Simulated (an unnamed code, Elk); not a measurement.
# Density of states of TaRu

```yaml
crystal:
  lattice:
    - [3.18700, 0.00000, 0.00000]
    - [0.00000, 3.18700, 0.00000]
    - [0.00000, 0.00000, 3.18700]
  atoms:
    - { symbol: Ta, position: [0.50000, 0.50000, 0.50000] }
    - { symbol: Ru, position: [0.00000, 0.00000, 0.00000] }
```

The geometry is COD entry 1537690, unchecked; take it as a test cell.

Spin polarisation is left out, and whether a magnetic state lies lower isn't shown here.

Spin–orbit coupling is left out, though it moves levels of the heavy atoms by tenths of an eV or more.

All numbers below come from DFT, PBE, all-electron APW+lo, Dirac cores, scalar-relativistic bands in Elk 11.2.3 with local patches.

Numerical set-up: a Γ-centred 9×9×9 k mesh, Fermi–Dirac smearing of 0.0544 eV, R·Kmax = 8 on the mean sphere radius, lmax = 10, no spin polarisation; the unnamed code's LAPW agrees with Elk's plain run of this crystal in finding no gap (where the two part, Elk's levels and gaps are left out).

States per eV and cell, averaged over 0.6 eV, from -9.0 to 5.9 eV, with energies (bin centres) from the Fermi level; empty bins are left out. The partial columns, the largest 5 alone, are parts inside the muffin-tin spheres by angular momentum, or the part between the spheres (interstitial), summed over atoms of an element.

```json
{"E (eV)": "-8.8", "total": "0.02", "Ru d": "0.00", "Ta d": "0.00", "interstitial": "0.01", "Ta p": "0.00", "Ru p": "0.00"}
{"E (eV)": "-8.2", "total": "0.09", "Ru d": "0.00", "Ta d": "0.00", "interstitial": "0.05", "Ta p": "0.00", "Ru p": "0.00"}
{"E (eV)": "-7.6", "total": "0.16", "Ru d": "0.00", "Ta d": "0.00", "interstitial": "0.09", "Ta p": "0.00", "Ru p": "0.00"}
{"E (eV)": "-7.1", "total": "0.24", "Ru d": "0.01", "Ta d": "0.00", "interstitial": "0.13", "Ta p": "0.01", "Ru p": "0.01"}
{"E (eV)": "-6.5", "total": "0.41", "Ru d": "0.03", "Ta d": "0.02", "interstitial": "0.22", "Ta p": "0.01", "Ru p": "0.01"}
{"E (eV)": "-5.9", "total": "1.30", "Ru d": "0.30", "Ta d": "0.13", "interstitial": "0.57", "Ta p": "0.02", "Ru p": "0.03"}
{"E (eV)": "-5.3", "total": "1.97", "Ru d": "0.64", "Ta d": "0.30", "interstitial": "0.76", "Ta p": "0.03", "Ru p": "0.03"}
{"E (eV)": "-4.8", "total": "2.51", "Ru d": "0.93", "Ta d": "0.45", "interstitial": "0.90", "Ta p": "0.06", "Ru p": "0.03"}
{"E (eV)": "-4.2", "total": "2.27", "Ru d": "1.06", "Ta d": "0.40", "interstitial": "0.67", "Ta p": "0.05", "Ru p": "0.03"}
{"E (eV)": "-3.6", "total": "3.42", "Ru d": "1.79", "Ta d": "0.61", "interstitial": "0.88", "Ta p": "0.07", "Ru p": "0.04"}
{"E (eV)": "-3.0", "total": "3.01", "Ru d": "1.61", "Ta d": "0.46", "interstitial": "0.75", "Ta p": "0.08", "Ru p": "0.05"}
{"E (eV)": "-2.4", "total": "3.29", "Ru d": "1.63", "Ta d": "0.49", "interstitial": "0.89", "Ta p": "0.11", "Ru p": "0.10"}
{"E (eV)": "-1.9", "total": "1.53", "Ru d": "0.76", "Ta d": "0.18", "interstitial": "0.42", "Ta p": "0.06", "Ru p": "0.06"}
{"E (eV)": "-1.3", "total": "0.53", "Ru d": "0.18", "Ta d": "0.09", "interstitial": "0.18", "Ta p": "0.03", "Ru p": "0.03"}
{"E (eV)": "-0.7", "total": "0.49", "Ru d": "0.16", "Ta d": "0.16", "interstitial": "0.13", "Ta p": "0.01", "Ru p": "0.01"}
{"E (eV)": "-0.1", "total": "2.21", "Ru d": "1.02", "Ta d": "0.69", "interstitial": "0.39", "Ta p": "0.01", "Ru p": "0.03"}
{"E (eV)": "0.5", "total": "3.58", "Ru d": "1.40", "Ta d": "1.32", "interstitial": "0.66", "Ta p": "0.04", "Ru p": "0.08"}
{"E (eV)": "1.0", "total": "2.87", "Ru d": "0.94", "Ta d": "1.18", "interstitial": "0.56", "Ta p": "0.06", "Ru p": "0.07"}
{"E (eV)": "1.6", "total": "1.76", "Ru d": "0.46", "Ta d": "0.86", "interstitial": "0.33", "Ta p": "0.04", "Ru p": "0.04"}
{"E (eV)": "2.2", "total": "0.91", "Ru d": "0.19", "Ta d": "0.51", "interstitial": "0.15", "Ta p": "0.01", "Ru p": "0.02"}
{"E (eV)": "2.8", "total": "1.27", "Ru d": "0.25", "Ta d": "0.79", "interstitial": "0.17", "Ta p": "0.01", "Ru p": "0.02"}
{"E (eV)": "3.3", "total": "2.07", "Ru d": "0.43", "Ta d": "1.34", "interstitial": "0.24", "Ta p": "0.01", "Ru p": "0.02"}
{"E (eV)": "3.9", "total": "1.30", "Ru d": "0.28", "Ta d": "0.83", "interstitial": "0.14", "Ta p": "0.01", "Ru p": "0.01"}
{"E (eV)": "4.5", "total": "0.68", "Ru d": "0.11", "Ta d": "0.37", "interstitial": "0.12", "Ta p": "0.02", "Ru p": "0.02"}
{"E (eV)": "5.1", "total": "0.78", "Ru d": "0.11", "Ta d": "0.39", "interstitial": "0.16", "Ta p": "0.03", "Ru p": "0.03"}
{"E (eV)": "5.7", "total": "0.70", "Ru d": "0.10", "Ta d": "0.29", "interstitial": "0.17", "Ta p": "0.04", "Ru p": "0.04"}
```

Task: Which of the resolved shells contributes most within 0.3 eV of the Fermi level?

Result: Ru d, with 45 % of all states there; Ta d follows with 32 %.

Task: Where is the centre of the filled Ru d states between -15 eV and the top of the filled states?

Result: -3.27 eV from the Fermi level.

Wall-clock times with 2 atoms in the input: unnamed code, 45 s on one thread (processor not recorded). The times give a sense of scale. Some hosts were shared, so the times are rough. The unnamed code was a development build.
